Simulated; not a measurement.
# LuBi: equation of state with PBEsol

LuBi:

```
Bi Lu
1.0
     0.00000    3.10197    3.10197
     3.10197    0.00000    3.10197
     3.10197    3.10197    0.00000
Bi Lu
1 1
Direct
  0.00000 0.00000 0.00000
  0.50000 0.50000 0.50000
```

The cell comes from a database or a generator and needn't be the stable form of this composition.

```
Program             : unnamed code
Task                : equation of state
Functional          : PBEsol
Potentials or basis : built-in PAW
Cutoff              : 420 eV
Density cutoff      : 1680 eV
k mesh              : 8 × 8 × 8
Occupations         : fermi-dirac, width 0.05 eV
Spin                : no spin polarisation
```

```json
{"Equilibrium volume": "28.85 Å³/atom", "Bulk modulus": "61 GPa", "Pressure derivative of the bulk modulus": "4.1"}
```

Energy against volume, from the lowest point:
```
volume (Å³/atom)  energy (meV/atom)
          28.057               4.07
          28.654               0.00
          29.251               0.80
          29.848               5.98
          30.445              15.11
          31.042              27.78
          31.639              43.65
```

All runs of the series together: 20 s on 2 threads of Arm Neoverse N1, with other jobs on the host.
